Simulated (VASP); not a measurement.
# CuCl (F-43m) in VASP: a series of runs

CuCl is run at these levels: PBEsol, r2SCAN; tasks: single point.

Everything below comes from runs of VASP 6.6.1. Logs are shortened: lines on timing, memory, paths and dates and some standing lists are left out, and cuts for length are marked.

## (1) The cell of the first run

The structure is cubic, space group F-43m (No. 216). The conventional cell has a = 5.406 Å, b = 5.406 Å, c = 5.406 Å, α = 90.00°, β = 90.00°, γ = 90.00°. Cu (site symmetry -43m) has 4 Cl at 2.34 Å within 3.1 Å. Cl (site symmetry -43m) has 4 Cu at 2.34 Å within 3.1 Å.

## (2) Single point, PBEsol

Input file INCAR:

```
ALGO = Normal
EDIFF = 1E-6
ENCUT = 600
GGA = PS
GGA_COMPAT = False
ISIF = 2
ISMEAR = 0
LASPH = True
LCHARG = True
LELF = True
LREAL = False
LUSENCCL = False
LVHAR = True
LWAVE = False
NBANDS = 16
NELM = 120
PREC = Accurate
SIGMA = 0.01
```

Input file KPOINTS:

```
k-points
0
Gamma
  6 6 6
```

Input file POSCAR:

```
CuCl
1.0
    0.0000000000      2.7028500000      2.7028500000
    2.7028500000      0.0000000000      2.7028500000
    2.7028500000      2.7028500000      0.0000000000
Cu Cl
1 1
Direct
    0.0000000000      0.0000000000      0.0000000000
    0.2500000000      0.2500000000      0.2500000000
```

Potentials or basis: VASP PAW PBE potentials, release 64 (Cu, Cl).

The run is started by

```bash
> cat potpaw_PBE.64/Cu/POTCAR potpaw_PBE.64/Cl/POTCAR > POTCAR
> mpirun -np 1 vasp_std > vasp.out
```

OUTCAR:

```text
EDIFF = 1E-6
   ENCUT = 600
   GGA = PS
   ISIF = 2
   ISMEAR = 0
   LASPH = True
   LREAL = False
   NELM = 120
   PREC = Accurate

 ion  position               nearest neighbor table
   1  0.000  0.000  0.000-   2 2.34   2 2.34   2 2.34   2 2.34
   2  0.250  0.250  0.250-   1 2.34   1 2.34   1 2.34   1 2.34

  LATTYP: Found a face centered cubic cell.
 ALAT       =     5.4057000000

  Lattice vectors:

 A1 = (   0.0000000000,   2.7028500000,   2.7028500000)
 A2 = (   2.7028500000,   0.0000000000,   2.7028500000)
 A3 = (   2.7028500000,   2.7028500000,   0.0000000000)

Analysis of symmetry for initial positions (statically):
=====================================================================
 Subroutine PRICEL returns:
 Original cell was already a primitive cell.

 Routine SETGRP: Setting up the symmetry group for a
 face centered cubic supercell.

 Subroutine GETGRP returns: Found 24 space group operations
 (whereof 24 operations were pure point group operations)
 out of a pool of 48 trial point group operations.

The static configuration has the point symmetry T_d .

Analysis of symmetry for dynamics (positions and initial velocities):
=====================================================================
 Subroutine PRICEL returns:
 Original cell was already a primitive cell.

 Routine SETGRP: Setting up the symmetry group for a
 face centered cubic supercell.

 Subroutine GETGRP returns: Found 24 space group operations
 (whereof 24 operations were pure point group operations)
 out of a pool of 48 trial point group operations.

The dynamic configuration has the point symmetry T_d .

 Subroutine INISYM returns: Found 24 space group operations
 (whereof 24 operations are pure point group operations),
 and found     1 'primitive' translations

----------------------------------------------------------------------------------------

                                     Primitive cell

  volume of cell :      39.4908

  direct lattice vectors                    reciprocal lattice vectors
     0.000000000  2.702850000  2.702850000    -0.184989918  0.184989918  0.184989918
     2.702850000  0.000000000  2.702850000     0.184989918 -0.184989918  0.184989918
     2.702850000  2.702850000  0.000000000     0.184989918  0.184989918 -0.184989918

  length of vectors
     3.822407127  3.822407127  3.822407127     0.320411937  0.320411937  0.320411937

  position of ions in fractional coordinates (direct lattice)
[... 69 lines left out ...]
   NELM   =    120;   NELMIN=  2; NELMDL= -5     # of ELM steps
   EDIFF  = 0.1E-05   stopping-criterion for ELM
   LREAL  =      F    real-space projection
   EDIFFG = 0.1E-04   stopping-criterion for IOM
   NSW    =      0    number of steps for IOM
   IBRION =     -1    ionic relax: 0-MD 1-quasi-New 2-CG
   NFREE  =      0    steps in history (QN), initial steepest desc. (CG)
   ISIF   =      2    stress and relaxation
   ISYM   =      2    0-nonsym 1-usesym 2-fastsym
   POTIM  = 0.5000    time-step for ionic-motion
   TEBEG  =    0.0;   TEEND  =   0.0 temperature during run
   PSTRESS=    0.0 pullay stress
   NELECT =      18.0000    total number of electrons
   NUPDOWN=      -1.0000    fix difference up-down
   EMIN   =  10.00;   EMAX   =-10.00  energy-range for DOS
   EFERMI =   0.00;   METHOD = LEGACY
   ISMEAR =     0;   SIGMA  =   0.01  broadening in eV -4-tet -1-fermi 0-gaus
   EFERMI_NEDOS =   21; number of points for ismear=-14 and -15
   IALGO  =     38    algorithm
   IMIX   =      4    mixing-type and parameters
     AMIX     =   0.40;   BMIX     =  1.00
     AMIX_MAG =   1.60;   BMIX_MAG =  1.00
  volume/ion in A,a.u.               =      19.75       133.25
  Fermi-wavevector in a.u.,A,eV,Ry     =   1.259893  2.380853 21.596947  1.587331
  Thomas-Fermi vector in A             =   2.393430
   LORBIT       =      0    0 simple, 1 ext, 2 COOP (PROOUT), +10 PAW based schemes
   GGA     = PS    functional components
   LHFCALC =     F    Hartree Fock is set to
   AEXX    =    0.0000 exact exchange contribution
   IVDW    =     0    specifies the selected vdW correction
   LEPSILON=     F    determine dielectric tensor
   LRPA    =     F    only Hartree local field effects (RPA)
 non-spin polarized calculation
 Gauss-broadening in eV      SIGMA  =   0.01
  energy-cutoff  :      600.00
  volume of cell :       39.49
 maximum number of plane-waves:      1363
 NGX is ok and might be reduce to    32
   NGX = 15   NGY = 15   NGZ = 15

 number of electron      18.0000008 magnetization

 Free energy of the ion-electron system (eV)
  ---------------------------------------------------
  ext. energy  EPLUGINS =         0.00000000
  ---------------------------------------------------
  free energy    TOTEN  =        -7.03631603 eV

  energy without entropy =       -7.03631603  energy(sigma->0) =       -7.03631603

 E-fermi :   3.8281     XC(G=0):  -9.6759

 val. band max:        3.7792527609   @ k =   0.0000   0.0000   0.0000
 cond. band min:       4.2082278165   @ k =   0.0000   0.0000   0.0000
 fundamental gap:      0.4289750556
 Fermi energy:         3.8281433304

 k-point     1 :       0.0000    0.0000    0.0000
  band No.  band energies     occupation
      1     -13.2173      2.00000
      2      -1.1558      2.00000
      3      -1.1558      2.00000
      4      -1.1558      2.00000
      5       2.2588      2.00000
      6       2.2588      2.00000
[... 281 lines left out ...]
      3      -1.7266      2.00000
      4      -1.3476      2.00000
      5       2.0723      2.00000
      6       2.1956      2.00000
[... 8 lines left out ...]
     15      17.4761      0.00000
     16      17.5617      0.00000

------------------------ aborting loop because EDIFF is reached ----------------------------------------

  FORCE on cell =-STRESS in cart. coord.  units (eV):
  Direction    XX          YY          ZZ          XY          YZ          ZX
  --------------------------------------------------------------------------------------
  -------------------------------------------------------------------------------------
  Total       -0.7998409     -0.7998409     -0.7998409      0.0000000      0.0000000     -0.0000000
  in kB      -32.4502744    -32.4502744    -32.4502744      0.0000000      0.0000000     -0.0000000
  external PRESSURE =     -32.4502744 kB  Pullay stress =       0.0000000 kB

 VOLUME and BASIS-vectors are now :
 -----------------------------------------------------------------------------
  energy-cutoff  :      600.00
  volume of cell :       39.49
      direct lattice vectors                 reciprocal lattice vectors
     0.000000000  2.702850000  2.702850000    -0.184989918  0.184989918  0.184989918
     2.702850000  0.000000000  2.702850000     0.184989918 -0.184989918  0.184989918
     2.702850000  2.702850000  0.000000000     0.184989918  0.184989918 -0.184989918

 POSITION                                       TOTAL-FORCE (eV/Angst)
 -----------------------------------------------------------------------------------
      0.00000      0.00000      0.00000        -0.000000     -0.000000      0.000000
      1.35143      1.35143      1.35143         0.000000      0.000000     -0.000000
 -----------------------------------------------------------------------------------
    total drift:                                0.000000      0.000000      0.000000

  FREE ENERGIE OF THE ION-ELECTRON SYSTEM (eV)
  ---------------------------------------------------
  free  energy   TOTEN  =        -7.0363160265 eV

  energy  without entropy=       -7.0363160265  energy(sigma->0) =       -7.03631603
```

stdout:

```text
Offloading initialized ...    1 GPUs detected
 POSCAR found type information on POSCAR CuCl
 POSCAR found :  2 types and       2 ions
 scaLAPACK will be used selectively (only on CPU)
 -----------------------------------------------------------------------------
|                                                                             |
|                                                                             |
|     You enforced a specific xc type in the INCAR file but a different       |
|     I HOPE YOU KNOW WHAT YOU ARE DOING!                                     |
|                                                                             |
 -----------------------------------------------------------------------------

 LDA part: xc-table for (Slater+PW92), standard interpolation
 POSCAR, INCAR and KPOINTS ok, starting setup
 FFT: planning ... GRIDC
 FFT: planning ... GRID_SOFT
 FFT: planning ... GRID
 WAVECAR not read
 entering main loop
```

Run time: 26 s. Hardware: 1 × NVIDIA H100 80GB with 1 thread of AMD EPYC 7R13 (Zen 3), shared host; peak memory 1.2 GiB.

What came out:

```
Free energy            : -7.0363 eV
Pressure               : -3.2 GPa
Band gap on the k mesh : 0.43 eV
```

Caveat: the cell stands under tension; the PAW data sets were made with another functional, which shifts forces and pressure a little. A hybrid or GW would open this gap; PBEsol tends to underestimate it.

## (3) Single point, r2SCAN

POSCAR is that of step 2.

Input file INCAR.step1:

```
SYSTEM = CuCl
ALGO = Normal ; EDIFF = 1E-5
ENCUT = 660 ; GGA = PE
GGA_COMPAT = .False. ; ISMEAR = 0
LASPH = .True. ; LCHARG = .False.
LREAL = .False. ; LUSENCCL = .False.
LWAVE = .True. ; NBANDS = 16
NELM = 120 ; PREC = Accurate
SIGMA = 0.01
```

Input file INCAR.step2:

```
SYSTEM = CuCl
ALGO = Normal ; EDIFF = 1E-6
ENCUT = 660 ; GGA_COMPAT = .False.
ISIF = 2 ; ISMEAR = 0
ISTART = 1 ; LASPH = .True.
LCHARG = .False. ; LMIXTAU = .True.
LREAL = .False. ; LUSENCCL = .False.
LWAVE = .False. ; METAGGA = R2SCAN
NBANDS = 16 ; NELM = 120
PREC = Accurate ; SIGMA = 0.01
```

Input file KPOINTS:

```
k-points
0
Gamma
  6 6 6
  0 0 0
```

Potentials or basis: VASP PAW PBE potentials, release 64 (Cu, Cl).

The run is started by

```bash
> cat potpaw_PBE.64/Cu/POTCAR potpaw_PBE.64/Cl/POTCAR > POTCAR
> cp INCAR.step1 INCAR
> mpirun -np 1 vasp_std > vasp.out
> cp INCAR.step2 INCAR
> mpirun -np 1 vasp_std > vasp.out
```

Run time: 47 s. Hardware: 1 × NVIDIA H100 80GB with 1 thread of AMD EPYC 7R13 (Zen 3), shared host; peak memory 1.3 GiB.

It converged, with:

| Property | Result |
| --- | --- |
| Free energy | -17.9658 eV |
| Pressure | -1.2 GPa |
| Band gap on the k mesh | 0.90 eV |

Levels at points of the mesh, in eV from the valence-band top:
```csv
k point,band 5,band 6,band 7,band 8,band 9,band 10,band 11,band 12,band 13,band 14
"(0.00, 0.00, 0.00)",-1.47,-1.47,0.00,0.00,0.00,0.90,7.21,7.21,7.21,12.20
"(0.50, 0.00, 0.00)",-1.40,-1.40,-1.36,-0.57,-0.57,3.30,7.16,7.58,7.58,12.35
"(0.50, 0.50, 0.00)",-1.62,-1.35,-1.28,-1.10,-1.10,3.68,4.85,9.21,11.70,11.70
```

Caveat: the PAW data sets were made with another functional, which shifts forces and pressure a little. r2SCAN opens gaps a little over a GGA but as a rule still falls short of measured ones.
